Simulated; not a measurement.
Theory: DFT PBE, scalar-relativistic, plane waves, PAW. Settings: cutoff 420 eV, Γ-centred meshes spaced at most about 0.3 Å⁻¹, and about 0.25 Å⁻¹ or finer for metals (2π included), Gaussian smearing. No spin polarisation.

These are static total energies at zero pressure.

Task: Order these relaxed structures of In₄Te₃ by energy, lowest first, with the energy over the lowest of them.
A.

```xyz
14
Lattice="-4.1331 4.1331 6.5154 4.1331 -4.1331 6.5154 4.1331 4.1331 -6.5154" Properties=species:S:1:pos:R:3 pbc="T T T"
In    2.8712    1.2619   -1.9874
In    2.8712    1.2619    1.9874
In    2.8712   -1.2619    8.5028
In    2.8712   -1.2619    4.5280
In    1.2619    2.8712    8.5028
In    1.2619    2.8712    4.5280
In    1.2619    5.3950   -1.9874
In    1.2619    5.3950    1.9874
Te    1.2601    2.8730    0.0000
Te    5.3932    1.2601    0.0000
Te    2.8730    1.2601    6.5154
Te   -1.2601    2.8730    6.5154
Te    0.0000    0.0000    9.7731
Te    0.0000    0.0000    3.2577
```

B.

```xyz
7
Lattice="6.2667 0.0000 0.0000 0.0000 6.2667 0.0000 0.0000 0.0000 6.2667" Properties=species:S:1:pos:R:3 pbc="T T T"
In    4.3229    4.3229    4.3229
In    1.9437    1.9437    4.3229
In    1.9437    4.3229    1.9437
In    4.3229    1.9437    1.9437
Te    0.0000    0.0000    3.1333
Te    3.1333    0.0000    0.0000
Te    0.0000    3.1333    0.0000
```

C.

```xyz
7
Lattice="4.3197 0.0000 0.0000 -2.1598 3.7409 0.0000 0.0000 0.0000 13.9205" Properties=species:S:1:pos:R:3 pbc="T T T"
In    0.0000    2.4940    5.0395
In    2.1598    1.2470    8.8811
In    2.1598    1.2470   12.8698
In    0.0000    2.4940    1.0507
Te    0.0000    0.0000    2.8073
Te    0.0000    0.0000   11.1133
Te    0.0000    0.0000    6.9603
```

D.

```xyz
28
Lattice="13.0356 0.0000 0.0000 0.0000 16.1080 0.0000 0.0000 0.0000 4.5129" Properties=species:S:1:pos:R:3 pbc="T T T"
In    8.5662    4.5886    0.0000
In    4.4695   11.5194    0.0000
In    6.1889    2.9806    0.0000
In    7.9306    9.2012    0.0000
In    2.0483    3.4654    2.2565
In   11.6229    1.1472    2.2565
In    4.6066    0.6226    0.0000
In   10.9873   12.6426    2.2565
In    1.9112    8.6766    2.2565
In    6.8467   13.1274    0.0000
In   11.1244    7.4314    2.2565
In    8.4291   15.4853    0.0000
In    1.4128   14.9608    2.2565
In   12.7068    5.0734    2.2565
In    0.3289   11.0346    2.2565
In    5.1051    6.9068    0.0000
Te    4.6145   14.9253    2.2565
Te   11.2699    3.6093    0.0000
Te   11.1323    9.2367    0.0000
Te    1.8259    1.5736    0.0000
Te    1.7658   12.4987    0.0000
Te    8.4212    1.1827    2.2565
Te    4.7520    4.4447    2.2565
Te    8.3438    6.4804    2.2565
Te   11.2097   14.5344    0.0000
Te    1.9033    6.8713    0.0000
Te    4.6919    9.6276    2.2565
Te    8.2836   11.6633    2.2565
```

E.

```xyz
7
Lattice="2.2121 1.2772 13.0896 -2.2121 1.2772 13.0896 0.0000 -2.5543 13.0896" Properties=species:S:1:pos:R:3 pbc="T T T"
In    0.0000    0.0000   11.2642
In    0.0000    0.0000   28.0047
In    0.0000    0.0000    5.5377
In    0.0000    0.0000   33.7312
Te    0.0000    0.0000    0.0000
Te    0.0000    0.0000   16.8926
Te    0.0000    0.0000   22.3763
```

Result: D (0 meV/atom), E (22 meV/atom), C (55 meV/atom), A (121 meV/atom), B (134 meV/atom). Forms: D Pnnm; E R-3m; C P-3m1; A I4/mcm; B P-43m. Counting Te atoms around In (those within 1.25 times the shortest such distance or 1.15 times the sum of covalent radii, 1.27 where that leaves under three; a plus sign parts nearer from farther groups; a slash parts the counts of unlike sites): D has In 3/2+2/5+2; E has In 3/6; C has In 3/6; A has In 5; B has In 3. Origin: A, B, C and E, invented; D, reached from a Materials Project cell.

The k mesh leaves some 4 meV/atom of noise in the energy of each metallic cell. Spin–orbit coupling, which can matter for Te, is left out. Cells relaxed within their symmetry can be saddle points. Some structure types and database cells were kept out of the candidates from the start, so a known form may be missing.
